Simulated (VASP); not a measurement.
## HfTe2: relaxation of cell and atoms with PBEsol+D3(BJ)

HfTe2:

```xyz
3
Lattice="3.7809 0.0000 0.0000 -1.8905 3.2744 0.0000 0.0000 0.0000 6.4005" Properties=species:S:1:pos:R:3 pbc="T T T"
Hf    0.0000    0.0000    0.0000
Te    0.0000    2.1829    1.8062
Te    1.8905    1.0915    4.5943
```

The cell is a database's computed one.

```json
{"Program": "VASP 6.6.1", "Task": "relaxation of cell and atoms", "Functional": "PBEsol", "Dispersion": "D3(BJ)", "Potentials or basis": "VASP PAW PBE potentials, release 64 (Hf_pv, Te)", "Cutoff": "700 eV", "k mesh": "9 × 9 × 6", "Occupations": "gaussian, width 0.02 eV", "Spin": "no spin polarisation", "Further INCAR settings": "ALGO = Fast; EDIFF = 1e-07; IBRION = 2; EDIFFG = -0.002; NSW = 80; ISIF = 3"}
```

The energy gained by relaxing is 0.0 meV/atom, the ionic steps are 7 and the pressure after relaxing is 0.0 GPa. The band gap on the k mesh is none (metal or under the smearing width) and the dispersion energy per atom is -0.496 eV.

Final structure:
```xyz
3
Lattice="3.7809 0.0000 0.0000 -1.8905 3.2744 0.0000 0.0000 0.0000 6.4006" Properties=species:S:1:pos:R:3 pbc="T T T"
Hf    0.0000    0.0000    0.0000
Te    0.0000    2.1829    1.8062
Te    1.8905    1.0915    4.5944
```

Levels at points of the mesh, in eV from the Fermi level:
```tsv
k point	band 7	band 8	band 9	band 10	band 11	band 12	band 13	band 14	band 15
(0.00, 0.00, 0.00)	-1.87	-1.87	0.59	0.68	0.93	0.93	1.19	1.19	3.88
(0.00, 0.00, 0.50)	-3.14	-1.72	-1.72	0.40	0.40	1.14	1.14	1.69	4.85
```

Wall time 3.3 min on 1 thread of Intel(R) Xeon(R) Platinum 8488C (Sapphire Rapids), with other jobs on the host, peak memory 0.35 GiB.

Caveat: the PAW data sets were made with another functional, which shifts forces and pressure a little; pairwise dispersion overbinds metals, which lowers pressure and volume. Spin-orbit coupling is left out, which matters for the levels of Hf, Te.
